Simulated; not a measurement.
**CsCl: the cell at several levels of theory**

The task here is to estimate one member of a computed series from the others.

Program: an electronic-structure code. PAW datasets, plane waves, zero pressure. Calculated at 0 K for a non-magnetic cell.

## The cell

The symmetry is Fm-3m (No. 225, cubic); a = 7.013 Å in the conventional setting, 43.12 Å³ an atom. Near Cs stand 6 Cl at 3.51 Å; near Cl stand 6 Cs at 3.51 Å.

Structure file:

```xyz
2
Lattice="0.0000 3.5066 3.5066 3.5066 0.0000 3.5066 3.5066 3.5066 0.0000" Properties=species:S:1:pos:R:3 pbc="T T T"
Cs    0.0000    0.0000    0.0000
Cl    3.5066    3.5066    3.5066
```

Set-up of the first run:

The input, input.yaml:

```yaml
crystal:
  lattice:
    - [0.0, 3.5065508129, 3.5065508129]
    - [3.5065508129, 0.0, 3.5065508129]
    - [3.5065508129, 3.5065508129, 0.0]
  atoms:
    - { symbol: Cs, position: [0.0, 0.0, 0.0] }
    - { symbol: Cl, position: [0.5, 0.5, 0.5] }
kpoints:
  mp_grid: { grid: [6, 6, 6] }
hamiltonian:
  xc: pbe
scf:
  occupations: { method: fermi_dirac, width: 0.02 }
relax:
  f_tol: 0.005
  cell: {}
```

Command:

```console
$ dft run input.yaml --threads 2 --pin off --max-ram 2211MiB --backend cpu --events-out ev --progress --plain --runs-dir out
```

Steps of the session up to this table: Relaxing with PBE; Relaxation with r2SCAN; Relaxation with PBEsol; Relaxation with LDA; Relaxing with HSE06.

One table of the session follows, with a row left open; its other results are not shown here.

| level | a (Å) | volume (Å³/atom) |
| --- | --- | --- |
| PBE | 7.075 | 44.266 |
| r2SCAN | 7.004 | 42.952 |
| PBEsol | 6.900 | 41.058 |
| LDA | ? | ? |
| HSE06 | 7.040 | 43.618 |

Estimate the missing values for LDA.

As computed: a (Å): 6.737; volume (Å³/atom): 38.230. In the column «a (Å)» it is the lowest.

The first relaxation changed the volume by +2.7 % from the start. LDA gives the smallest cell and PBE the largest; they differ by 15.8 % in volume, a mean of 5.0 % in length. The meshes differ: PBE 6×6×6, r2SCAN 6×6×6, PBEsol 6×6×6, LDA 6×6×6, HSE06 4×4×4.

Wall-clock times with 2 atoms in the input: PBE relaxation, 2.6 s; PBEsol relaxation, 3.4 s; LDA relaxation, 3.7 s; r2SCAN relaxation, 7.4 s; HSE06 relaxation, 44 s. They ran on 2 threads of Arm Neoverse V1. This isn't a like-for-like benchmark. The hosts were shared, so the times are rough. The program was a development build.
